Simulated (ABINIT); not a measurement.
HfS:

```
CELL_PARAMETERS angstrom
3.38520 0.00000 0.00000
-1.69260 2.93167 0.00000
0.00000 0.00000 3.42924
ATOMIC_POSITIONS crystal
Hf 0.00000 0.00000 0.00000
S 0.66667 0.33333 0.50000
```

The cell comes from a database or a generator and needn't be the stable form of this composition.

Base run:

- Program: ABINIT 10.8.3 (patched build)
- Functional: BLYP
- Potentials or basis: JTH PAW PBE v2.0
- Cutoff: 653 eV
- k mesh: 9 × 9 × 8
- Occupations: fermi-dirac, width 0.05 eV
- Spin: no spin polarisation

Its results: band gap on the k mesh none (metal or under the smearing width); pressure 9.3 GPa.

Q: The run is repeated on the same cell with these changes: functional from BLYP to AM05. What comes out?

A: Band gap on the k mesh none (metal or under the smearing width); pressure -4.5 GPa.

AM05 binds more tightly than BLYP, so the same cell stands under less pressure.

Caveats: the PAW data sets were made with another functional, which shifts forces and pressure a little.

Wall-clock times with 2 atoms in the input: AM05 single point, 28 s; BLYP single point, 28 s. They ran on one thread of Arm Neoverse V2. Launch command: `abinit run.abi > log 2>&1`. The times give a sense of scale, and aren't a controlled comparison. The hosts were shared, so the times are rough.
